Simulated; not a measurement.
A plane-wave DFT run (scalar-relativistic PAW potentials unless the input names others): input and command.

```yaml
crystal:
  lattice:
    - [2.9468856549, 0.0, 0.0]
    - [0.0, 2.9468856549, 0.0]
    - [0.0, 0.0, 2.9468856549]
  atoms:
    - { symbol: Fe, position: [0.0, 0.0, 0.0], spin: 3.53 }
    - { symbol: Rh, position: [0.5, 0.5, 0.5], spin: 1.15 }
basis:
  ecutwfc: 420
kpoints:
  mp_grid: { grid: [14, 14, 14] }
hamiltonian:
  xc: pbe
scf:
  occupationss: { method: gaussian, width: 0.1 }
  max_iter: 80
output:
  forces: true
  eigenvalues: true
  stress: true
magnetization:
  spin_polarized: true
```

```bash
dft run input.yaml --threads 1 --pin off --max-ram 2560MiB --backend cpu --events-out ev --progress --plain --runs-dir out
```

Task: What is wrong with this input?

Result: The program refuses it, because of a misspelt key (the key scf.occupations typed as occupationss). With the key spelt rightly it is accepted.

Abridged log:
```
Error: YAML parse error: error: line 16 column 3: unknown field `occupationss`, expected one of max_iter, algorithm, n_extra_bands, self_checks, convergence, lower_state_search, omitted_lower_state_checks, lower_solution_reach, mixing, occupations, eigensolver, initial_density, exx
  --> <input>:16:3
   |
14 |   xc: pbe
15 | scf:
16 |   occupationss: { method: gaussian, width: 0.1 }
   |   ^ unknown field `occupationss`, expected one of max_iter, algorithm, n_extra_bands, self_checks, convergence, lower_state_search, omitted_lower_state_checks, lower_solution_reach, mixing, occupations, eigensolver, initial_density, exx
17 |   max_iter: 80
18 | output:
   |
```